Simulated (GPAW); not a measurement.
TaRu in GPAW: convergence with smearing width (eV)

Input of the first run (smearing width (eV) 0.5); the others differ in this setting and in those tied to it:

The input run.py:

```python
from ase import Atoms
from ase.dft.bandgap import bandgap
from ase.io import write
from ase.units import GPa
from gpaw import GPAW, PW

atoms = Atoms(['Ta', 'Ru'],
              cell=[[3.187, 0.0, 0.0],
                    [0.0, 3.187, 0.0],
                    [0.0, 0.0, 3.187]],
              scaled_positions=[[0.5, 0.5, 0.5],
                                [0.0, 0.0, 0.0]],
              pbc=True)

calc = GPAW(mode=PW(600),
            xc='RPBE',
            kpts={'size': (8, 8, 8), 'gamma': True},
            occupations={'name': 'fermi-dirac', 'width': 0.5},
            nbands=28,
            convergence={'density': 1e-05, 'energy': 1e-05},
            maxiter=100,
            txt='gpaw.txt')
atoms.calc = calc
energy = atoms.get_potential_energy()
forces = atoms.get_forces()
stress = atoms.get_stress()
calc.write('gs.gpw')
write('result.traj', atoms)
print(f'Energy: {energy:.6f} eV')
print('Forces (eV/A):')
print(forces.round(4))
print('Stress (GPa):', (stress / GPa).round(3))
print('Fermi level:', round(calc.get_fermi_level(), 4), 'eV')
print(f'Gap: {bandgap(calc)[0]:.4f} eV, direct: {bandgap(calc, direct=True)[0]:.4f} eV')
```

Potentials or basis: the program's PAW data sets (release 1.2.1) made for this functional, pw.

The run is started by

```bash
$ OMP_NUM_THREADS=1 python run.py
```

Hardware: 1 thread of Intel(R) Xeon(R) Platinum 8175M CPU @ 2.50GHz (Skylake/Cascade Lake), with other jobs on the host.

```
smearing width (eV)  energy less the tightest run, at zero smearing (meV/atom)  pressure (GPa)  SCF cycles  CPU time (s)  peak memory (GiB)
                0.5                                                     -44.06            5.18          10            24               0.17
                0.3                                                     -26.74            2.72          10            24               0.17
                0.2                                                     -12.34            2.02          10            24               0.17
               0.15                                                      -6.62            1.75          10            26               0.17
                0.1                                                      -2.65            1.53          10            24               0.17
               0.05                                                      -0.60            1.35          10            24               0.17
              0.025                                                      -0.11            1.27          10            24               0.17
               0.01                                                       0.00            1.26          10            23               0.17
```

Against the tightest run, the energy stays within 1 meV/atom from 0.05 on; the pressure stays within 0.1 GPa from 0.05 on. Narrower smearing needs a denser k mesh, so at a fixed mesh the narrowest width isn't the most accurate. The tightest run that finished is the yardstick and may itself not be fully converged.

The run has no spin-orbit coupling, so splittings on Ta are missing.
